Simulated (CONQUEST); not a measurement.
# SrTl (Pm-3m) in CONQUEST: reference runs

How does SrTl come out in PBE? The cell is run as given and disturbed.

Program: CONQUEST 1.3. These are calculated values, not measurements. Logs are shortened: lines on timing, memory, paths and dates and some standing lists are left out, and cuts for length are marked.

### Step 1. Starting point

It takes space group Pm-3m (No. 221, cubic). Conventional cell: a = 4.032 Å, b = 4.032 Å, c = 4.032 Å, α = 90.00°, β = 90.00°, γ = 90.00°. Tl (site symmetry m-3m) is surrounded by 8 Sr at 3.49 Å. Around Sr (site symmetry m-3m) lie 8 Tl at 3.49 Å.

### Step 2. Single point, PBE

Conquest_input reads:

```
IO.Title SrTl
IO.Coordinates coords.dat
IO.FractionalAtomicCoords T
IO.Iprint 2
IO.Iprint_init 1
General.NumberOfSpecies 2
General.PseudopotentialType hamann
AtomMove.TypeOfRun static
AtomMove.FullStress T
Grid.GridCutoff 120
DM.SolutionMethod diagon
Diag.MPMesh T
Diag.GammaCentred T
Diag.MPMeshX 7
Diag.MPMeshY 7
Diag.MPMeshZ 7
Diag.kT 0.00183747
minE.SCTolerance 1e-6
SC.MaxIters 100
IO.AtomChargeOutput T
IO.DumpChargeDensity T
IO.DumpTotPot T
%block ChemicalSpeciesLabel
1 204.380 Tl
2 87.620 Sr
%endblock
```

coords.dat reads:

```
    7.6193757345     0.0000000000     0.0000000000
    0.0000000000     7.6193757345     0.0000000000
    0.0000000000     0.0000000000     7.6193757345
2
  0.5000000000   0.5000000000   0.5000000000 1 T T T
  0.0000000000   0.0000000000   0.0000000000 2 T T T
```

Potentials or basis: PseudoDojo NC PBE, DZP, grid cutoff 120 Ha.

Started as:

```
Conquest
```

The log of the run:

```text
Simulation cell dimensions:     7.6194 a0 x     7.6194 a0 x     7.6194 a0

      Atomic coordinates (a0)
         Atom         X         Y         Z  Species
            1    3.8097    3.8097    3.8097        1
            2    0.0000    0.0000    0.0000        2

         Monkhorst-Pack mesh:   7 x   7 x   7 gamma-centred
        This calculation includes non-local pseudopotentials,
         with a maximum core radius of     10.09830799

    Job title: SrTl
    Job to be run: static calculation

    Ground state search:
      Support functions represented with PAO basis
      1:1 PAO to SF mapping
      Non-spin-polarised electrons
      Solving for the K matrix using diagonalisation
      Using Fermi-Dirac smearing

    Integration grid size:     40 x   40 x   40

    Integration grid spacing:  0.190 a0 x 0.190 a0 x 0.190 a0

    Number of species:  2
    --------------------------------------------------------
    |   #  mass (au)  Charge (e)  SF Rad (a0)  NSF  Label  |
    --------------------------------------------------------
    |   1    204.380      13.000        8.762   18  Tl     |
    |   2     87.620      10.000       10.477   14  Sr     |
    --------------------------------------------------------
          SCF tolerance:                 0.00000100
          SCF iterations:               100

    The functional used will be GGA PBE96

           radial cut-off to be used is taken to be max PAO cut-off radius for this species:    8.398695

           greatest ang. mom. for making density from PAOs:  2

           radial cut-off to be used is taken to be max PAO cut-off radius for this species:   10.098308

           greatest ang. mom. for making density from PAOs:  2
    Minimum blocs/proc is     1000. Maximum blocs/proc is     1000
    set_atom_dens: In set_atomic_density, electrons :      23.000000000000
 matrix_size & matrix_size_padH =           32          32

    Screened ion int: energy:     -68.975250969729 Ha

    new_SC_potl: Starting.  Tolerance:  0.10000E-05

    PulayMixSC: Starting Pulay mixing, A_up =  0.500 A_dn =  0.500
    PulayMixSC: Spin non-polarised calculation.
          Harris-Foulkes Energy            :       -95.063375967818914 Ha
          GroundState Energy (E-(1/2)TS)   :       -95.063581202881650 Ha
          Free Energy (E-TS)               :       -95.063786437944387 Ha
          DFT Total Energy                 :       -95.048398008186965 Ha
          Total number of electrons        :        22.999999999999943
    PulayMixSC: Pulay iteration     1 residual:              0.24720E-02
          Harris-Foulkes Energy            :       -95.055788097026280 Ha
          GroundState Energy (E-(1/2)TS)   :       -95.056005543989514 Ha
          Free Energy (E-TS)               :       -95.056222990952747 Ha
          DFT Total Energy                 :       -95.055697536213287 Ha
          Total number of electrons        :        23.000038330365115
    PulayMixSC: Pulay iteration     2 residual:              0.48042E-03
          Harris-Foulkes Energy            :       -95.055761034397349 Ha
          GroundState Energy (E-(1/2)TS)   :       -95.055975049703676 Ha
          Free Energy (E-TS)               :       -95.056189065010003 Ha
          DFT Total Energy                 :       -95.055788091298481 Ha
          Total number of electrons        :        23.000054456495537
    PulayMixSC: Pulay iteration     3 residual:              0.18903E-03
          Harris-Foulkes Energy            :       -95.055794114727945 Ha
          GroundState Energy (E-(1/2)TS)   :       -95.056006529221065 Ha
          Free Energy (E-TS)               :       -95.056218943714200 Ha
          DFT Total Energy                 :       -95.055794414652638 Ha
          Total number of electrons        :        23.000066048809447
    PulayMixSC: Pulay iteration     4 residual:              0.40973E-04
          Harris-Foulkes Energy            :       -95.055794891587212 Ha
          GroundState Energy (E-(1/2)TS)   :       -95.056007021838411 Ha
          Free Energy (E-TS)               :       -95.056219152089596 Ha
          DFT Total Energy                 :       -95.055794889609089 Ha
          Total number of electrons        :        23.000068984002368
    PulayMixSC: Pulay iteration     5 residual:              0.19547E-05
          Harris-Foulkes Energy            :       -95.055795406818163 Ha
          GroundState Energy (E-(1/2)TS)   :       -95.056007527591674 Ha
          Free Energy (E-TS)               :       -95.056219648365186 Ha
          DFT Total Energy                 :       -95.055795406387631 Ha
          Total number of electrons        :        23.000066675509377
    PulayMixSC: Pulay iteration     6 residual:              0.41489E-06
    PulayMixSC: Reached SCF tolerance of  0.41489E-06 after      6 iterations
      | Number of electrons      =        23.000067
      |* band energy as 2Tr[K.H] =       -15.597800950347649 Ha
      |  screened ion-ion energy =       -68.975250969728691 Ha
      |  Ha correction           =         0.521812732920022 Ha
      |  XC correction           =       -11.004559607813022 Ha
      | GS Energy as E-(1/2)TS   =       -95.056007527591674 Ha
      | Free Energy as E-TS      =       -95.056219648365186 Ha
      |* Harris-Foulkes energy   =       -95.055795406818163 Ha
      |* DFT total energy        =       -95.055795406387631 Ha
      |  estimated accuracy      =        -0.000000000430532 Ha

    force: Forces on atoms (Ha/a0)
    force:  Atom   X              Y              Z
    force:     1  -0.0000000000  -0.0000000000   0.0000000000
    force:     2   0.0000000000   0.0000000000  -0.0000000000

    force: Maximum force :        0.00000000(Ha/a0) on atom         2 in z direction
    force: Force Residual:        0.00000000 Ha/a0
    force: Total stress:         -1.74622929     0.00000000     0.00000000 GPa
                             0.00000000    -1.74622929     0.00000000
                             0.00000000     0.00000000    -1.74622929
    force: Average pressure:      1.74622929 GPa

    force: Finished force
    get_E_and_F: Change in energy during last step of electronic optimisation: -0.51523E-06

    BIBLIOGRAPHY: Please consider citing the following references in the conquest.bib file

    CONQUEST:         Bowler2002pt, Miyazaki2004, Nakata2020
    Basis:            Bowler2019
    DM:               Bowler:2006xr
    Pseudopotentials: Hamann2013, Bowler2019
    XC functional:    Perdew1996
```

Wall time 75 s (1 thread of Intel Xeon Platinum 8259CL at 2.50GHz (Skylake/Cascade Lake), shared host); peak memory 0.67 GiB.

Results:

* Free energy: -2586.6115 eV
* Pressure: 1.7 GPa
* Band gap on the k mesh: none (metal or under the smearing width)
* Mulliken charges: Tl -0.67; Sr +0.67 e

Levels at points of the mesh, in eV from the Fermi level:
| k point | band 10 | band 11 | band 12 | band 13 | band 14 | band 15 |
| --- | --- | --- | --- | --- | --- | --- |
| (0.00, 0.00, 0.00) | -7.83 | 1.25 | 1.25 | 3.12 | 3.12 | 3.12 |

Caveat: Mulliken charges move with the basis; the basis of atomic orbitals isn't converged, which shifts pressures, moduli and gaps.

### Step 3. Single point, PBE (atoms moved at random, drawn with an rms of 0.05 Å)

Edit Conquest_input of step 2 so:

```diff
@@ -20,4 +20,2 @@
 IO.AtomChargeOutput T
-IO.DumpChargeDensity T
-IO.DumpTotPot T
 %block ChemicalSpeciesLabel
```

coords.dat reads:

```
    7.6193757345     0.0000000000     0.0000000000
    0.0000000000     7.6193757345     0.0000000000
    0.0000000000     0.0000000000     7.6193757345
2
  0.5052950000   0.4998050000   0.4895000000 1 T T T
  0.9883440000   0.9959330000   0.9957400000 2 T T T
```

Potentials or basis: PseudoDojo NC PBE, DZP, grid cutoff 120 Ha.

Started as:

```
Conquest
```

Wall time 73 s (1 thread of Intel Xeon Platinum 8259CL at 2.50GHz (Skylake/Cascade Lake), shared host); peak memory 0.67 GiB.

It converged, with:

```yaml
Free_energy: -2586.6058 eV
Pressure: 1.8 GPa
Largest_force: 0.157 eV/Å
Band_gap_on_the_k_mesh: none (metal or under the smearing width)
Mulliken_charges: Tl -0.67; Sr +0.67 e
```

Forces in eV/Å, atoms in the order of the input:
```
Tl  -0.132 -0.034  0.049
Sr   0.145  0.039 -0.047
```

Levels at points of the mesh, in eV from the Fermi level:
```csv
k point,band 10,band 11,band 12,band 13,band 14,band 15
"(0.00, 0.00, 0.00)",-7.83,1.23,1.25,3.12,3.12,3.15
```

Caveat: Mulliken charges move with the basis; the basis of atomic orbitals isn't converged, which shifts pressures, moduli and gaps. The run has no spin-orbit coupling, so splittings on Tl are missing.
